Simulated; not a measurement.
# Settings and field gradients in NbPO5

Cell: a structure deposited in the COD (the cell was measured well above room temperature), taken as it stands.

```cif
data_NbPO5
_symmetry_space_group_name_H-M 'P4/n:1'
_symmetry_Int_Tables_number 85
_cell_length_a 6.4038
_cell_length_b 6.4038
_cell_length_c 4.1175
_cell_angle_alpha 90.000
_cell_angle_beta 90.000
_cell_angle_gamma 90.000
loop_
_atom_site_label
_atom_site_type_symbol
_atom_site_symmetry_multiplicity
_atom_site_Wyckoff_symbol
_atom_site_fract_x
_atom_site_fract_y
_atom_site_fract_z
Nb Nb 2 c 0.5000 0.0000 0.7816
P P 2 b 0.5000 0.5000 0.5000
O5 O 2 c 0.5000 0.0000 0.2058
O7 O 8 g 0.0082 0.1945 0.2866
```

One atom of each set is listed.

Reference run. The numbers come from a DFT calculation (PBE, plane waves and PAW, scalar-relativistic, 420 eV cutoff, Γ-centred 4×4×6 k-points, Fermi–Dirac smearing 0.02 eV).

It gives V_zz (10²¹ V/m²) O7 9.65 (η 0.02), Nb 1.69 (η 0.00), P 1.23 (η 0.00), among others. Each of these runs changes the input as listed (caps on SCF iterations aside):

A. scf.occupations.width: 0.02 → not typed; scf.occupations.method: fermi_dirac → tetrahedron_uncorrected; scf.mixing.preconditioner: not typed → local_kerker
B. kpoints.mp_grid.grid: [4, 4, 6] → [1, 1, 2]; scf.occupations.method: fermi_dirac → gaussian; scf.occupations.width: 0.02 → 0.1

Problem. How does each run end, and how far do the gradients move?

Solution. 

```csv
run,O7 V_zz (η),Nb V_zz (η),P V_zz (η),"largest change of a gradient tensor, all atoms",note
A,9.65 (0.02),1.69 (0.00),1.23 (0.00),0.00,converged
B,8.10 (0.09),2.38 (0.00),4.21 (0.00),2.98,converged; mesh coarser than the reference's
```

Run B moves them most, on P (V_zz from 1.23 to 4.21).

In run B the shift comes from kpoints.mp_grid.grid: the other keys steer the path to self-consistency or leave the density as it is (the gap is far wider than the smearing).

On the reference run: The calculated pressure of 8 GPa (PBE) comes partly from the unrelaxed atoms: it is 3.4 GPa once they are relaxed in the same cell. The largest force is 0.6 eV/Å, so the atoms aren't at the calculated equilibrium and relaxing them would move these values. Without spin–orbit coupling (the program notes it for Nb) the gradients can shift by some per cent, and by up to a factor of two, as the program warns.

Timing: 4 timed runs behind this (inputs of 14 atoms) took 3.7 s to 1.7 min of wall time each, on one thread of Arm Neoverse V2. Launch command: `dft run input.yaml --threads 1 --pin off --max-ram 2560MiB --backend cpu --events-out ev --progress --plain --runs-dir out`. The hosts were shared, and the program was a development build.
